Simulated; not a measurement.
Level of theory: DFT PBE, scalar-relativistic, plane waves, PAW. Settings: cutoff 420 eV, Γ-centred meshes spaced at most about 0.3 Å⁻¹, and about 0.25 Å⁻¹ or finer for metals (2π included), Gaussian smearing. No spin polarisation.

These are static total energies at zero pressure.

Question: Order these relaxed structures of NaAg2 by energy, lowest first, with the energy over the lowest of them.
A.

```cif
data_structure
_symmetry_space_group_name_H-M 'P-3m1'
_symmetry_Int_Tables_number 164
_cell_length_a 3.0420
_cell_length_b 3.0420
_cell_length_c 7.4593
_cell_angle_alpha 90.000
_cell_angle_beta 90.000
_cell_angle_gamma 120.000
_cell_volume 59.78
loop_
_atom_site_label
_atom_site_type_symbol
_atom_site_symmetry_multiplicity
_atom_site_Wyckoff_symbol
_atom_site_fract_x
_atom_site_fract_y
_atom_site_fract_z
_atom_site_occupancy
Na1 Na 1 a 0.00000 0.00000 0.00000 1
Ag1 Ag 2 d 0.33333 0.66667 0.34303 1
```

B.

```cif
data_structure
_symmetry_space_group_name_H-M 'P4/mmm'
_symmetry_Int_Tables_number 123
_cell_length_a 3.0784
_cell_length_b 3.0784
_cell_length_c 13.0023
_cell_angle_alpha 90.000
_cell_angle_beta 90.000
_cell_angle_gamma 90.000
_cell_volume 123.22
loop_
_atom_site_label
_atom_site_type_symbol
_atom_site_symmetry_multiplicity
_atom_site_Wyckoff_symbol
_atom_site_fract_x
_atom_site_fract_y
_atom_site_fract_z
_atom_site_occupancy
Na1 Na 2 h 0.50000 0.50000 0.32315 1
Ag1 Ag 2 g 0.00000 0.00000 0.85387 1
Ag2 Ag 1 b 0.00000 0.00000 0.50000 1
Ag3 Ag 1 c 0.50000 0.50000 0.00000 1
```

Answer: B (0 meV/atom), A (27 meV/atom). Forms: B P4/mmm; A P-3m1. Counting all near atoms (those within 1.25 times the shortest distance at each site): B has Na 12, Ag 12; A has Na 12, Ag 12. Both come from invented guesses. The lowest form computed isn't among them: it has the cubic Laves (C15) type, space group Fd-3m (No. 227), 21.5 Å³/atom, is reached from a cell as deposited in COD and lies 121 meV/atom below the best shown.

For metals, differences of a few meV/atom aren't resolved. Cells relaxed within their symmetry can be saddle points. Some structure types and database cells were kept out of the candidates from the start, so a known form may be missing.
